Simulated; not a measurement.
**Two inputs for AlH12N3O15**

Cell: a structure deposited in the COD, ions relaxed with PBE at fixed cell.

Space group C2/c (No. 15); a = 11.6190, b = 12.1130, c = 8.5230 Å, β = 95.50°.

| site | Wyckoff | site symmetry | x | y | z |
| --- | --- | --- | --- | --- | --- |
| Al | 4c | -1 | 0.2500 | 0.2500 | 0.0000 |
| H3 | 8f | 1 | 0.3804 | 0.1324 | 0.2028 |
| H7 | 8f | 1 | 0.6351 | 0.7094 | 0.2422 |
| H11 | 8f | 1 | 0.8892 | 0.9027 | 0.1136 |
| H15 | 8f | 1 | 0.7863 | 0.9594 | 0.9988 |
| H19 | 8f | 1 | 0.6944 | 0.8296 | 0.2686 |
| H23 | 8f | 1 | 0.4585 | 0.1813 | 0.0666 |
| N27 | 4e | 2 | 0.5000 | 0.5439 | 0.2500 |
| N29 | 8f | 1 | 0.6402 | 0.8967 | 0.5190 |
| O33 | 8f | 1 | 0.8264 | 0.8881 | 0.0271 |
| O37 | 8f | 1 | 0.5793 | 0.8122 | 0.4877 |
| O41 | 8f | 1 | 0.3809 | 0.1822 | 0.1096 |
| O45 | 8f | 1 | 0.6315 | 0.0483 | 0.1426 |
| O49 | 8f | 1 | 0.5822 | 0.5937 | 0.3248 |
| O53 | 8f | 1 | 0.6825 | 0.7666 | 0.1941 |
| O57 | 8f | 1 | 0.7117 | 0.9265 | 0.4235 |
| O61 | 4e | 2 | 0.5000 | 0.4379 | 0.2500 |

One atom of each set is listed; the run and its k-mesh use a cell of 62 atoms with edges of 8.39, 8.39, 8.52 Å.

Reference run. All values are calculated (DFT, PBE, plane waves and PAW, scalar-relativistic, 420 eV cutoff, Γ-centred 3×3×3 k-points, Fermi–Dirac smearing 0.02 eV), not measured.

(1) The input is changed as follows: `total_charge`: not typed → -1; `hamiltonian.dispersion`: not typed → d4. What happens to V_zz (10²¹ V/m²) and η?

Answers

(1) 

```json
{"site": "H11", "V_zz reference": "2.79", "η reference": "0.16", "V_zz changed": "2.77", "η changed": "0.16"}
{"site": "H23", "V_zz reference": "2.63", "η reference": "0.19", "V_zz changed": "2.59", "η changed": "0.20"}
{"site": "N27", "V_zz reference": "-1.16", "η reference": "0.30", "V_zz changed": "-3.18", "η changed": "0.14"}
{"site": "N29", "V_zz reference": "-1.13", "η reference": "0.13", "V_zz changed": "-3.53", "η changed": "0.06"}
{"site": "O33", "V_zz reference": "-13.75", "η reference": "0.51", "V_zz changed": "-13.69", "η changed": "0.51"}
{"site": "O37", "V_zz reference": "20.8", "η reference": "0.77", "V_zz changed": "20.9", "η changed": "0.65"}
{"site": "O41", "V_zz reference": "-14.35", "η reference": "0.50", "V_zz changed": "-14.20", "η changed": "0.49"}
{"site": "O45", "V_zz reference": "20.9", "η reference": "0.82", "V_zz changed": "21.1", "η changed": "0.70"}
{"site": "O49", "V_zz reference": "20.7", "η reference": "0.86", "V_zz changed": "20.9", "η changed": "0.76"}
{"site": "O53", "V_zz reference": "-14.74", "η reference": "0.49", "V_zz changed": "-14.68", "η changed": "0.48"}
{"site": "O57", "V_zz reference": "20.8", "η reference": "0.58", "V_zz changed": "20.9", "η changed": "0.46"}
{"site": "O61", "V_zz reference": "21.2", "η reference": "0.50", "V_zz changed": "21.2", "η changed": "0.41"}
```

The largest change of V_zz is on N29, from -1.13 to -3.53. In per cent, |V_zz| changes by -2 to -1 on H, -1 to +1 on O (all sites that start above 2). Where |V_zz| stays above 0.1, η moves most on N27, from 0.30 to 0.14. The table leaves out 5 of the 17 sites, with |V_zz| up to 3.05; their tensors move by 0.05 at most along any direction. The statements above cover all sites. The dispersion term itself leaves the density as it is. The changed cell holds a charge of -1 on a uniform background, so it isn't the neutral crystal. It has an odd number of electrons and no spin polarisation, so the extra carrier is shared by both spins and spread out, where a real one carries spin and can localise. At these positions, which the reference run relaxed to, the changed run has forces up to 0.8 eV/Å, so its atoms aren't at their own equilibrium. The gap no longer holds the Fermi energy in the changed run, so its gradients also hang on the k-mesh and the smearing.

On the reference run: The lattice is static: at room temperature water may turn and average the couplings of its hydrogen. The entry's hydrogen positions were far off; the other atoms hardly move on relaxation.

Cost: of two timed runs behind this (inputs of 62 atoms), the shorter took 2.9 min of wall time and the longer 9.2 min, on one thread of Arm Neoverse V2. Launch command: `dft run input.yaml --threads 1 --pin off --max-ram 3072MiB --backend cpu --events-out ev --progress --plain --runs-dir out`. The hosts were shared with other jobs. The program was a development build.
